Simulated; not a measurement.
# NbRu (P4/mmm), a vibration from a frozen displacement

These are results of DFT r2SCAN, scalar-relativistic, plane waves, PAW, not measurements. The runs took a 500 eV cutoff, a Γ-centred 16×16×14 mesh and Gaussian smearing (0.15 eV). No spin polarisation. Energies are free energies at this smearing, counted from the undisturbed cell; pressure is positive in compression.

The starting cell (as given, not relaxed at this level; it stands at 9.8 GPa, and it needn't be the usual structure):

```xyz
2
Lattice="3.0000 0.0000 0.0000 0.0000 3.0000 0.0000 0.0000 0.0000 3.3800" Properties=species:S:1:pos:R:3 pbc="T T T"
Nb    0.0000    0.0000    0.0000
Ru    1.5000    1.5000    1.6900
```

Every Nb atom is moved by x along the Cartesian unit vector (0.577, 0.577, 0.577); the cell and all other atoms stay fixed. The cell's volume is 30.42 Å³; the moved atoms weigh 92.906 u together and the others 101.070 u.

```csv
x (Å),ΔE (meV/cell),total force on the moved atoms along the move (eV/Å),pressure (GPa)
-0.1000,25.05,0.5123,10.5897
-0.0500,6.16,0.2477,10.0296
0.0000,0.00,0.0000,9.8463
0.0750,13.95,-0.3767,10.2615
```

Problem. What frequency belongs to this motion?

Solution. The force constant is k = −dF/dx = 4.982 eV/Å², from the parabola through x = -0.0500, 0 and 0.0750. In every cell the moved atoms swing against the rest, so the mass is μ = m₁m₂/(m₁ + m₂) = 48.408 u, and ν̃ = 521.5 cm⁻¹ × √(|k|/μ) = 167 cm⁻¹, at this cell's pressure of 9.8 GPa. The pattern needn't be a normal mode: ν̃² is then a weighted mean of the squared nonzero frequencies at the zone centre of this cell, so it lies between the lowest and the highest of them.

Problem. How far does the harmonic law reach?

Solution. At x = -0.100 Å, kx²/2 = 24.91 meV against the computed 25.05 meV (+0.6 %): the well is still close to harmonic there.

In a metal these slopes depend on the k mesh and the smearing.

Time and hardware: 4 of the runs behind this (r2SCAN single point; inputs of 2 atoms) took 23 s to 4.3 min of wall time each, on one thread of Arm Neoverse N1 or Arm Neoverse V2. Launch command: `dft run input.yaml --threads 1 --pin off --max-ram 2560MiB --backend cpu --events-out ev --progress --plain --runs-dir out`. The hosts were shared with other jobs. The program was a development build.
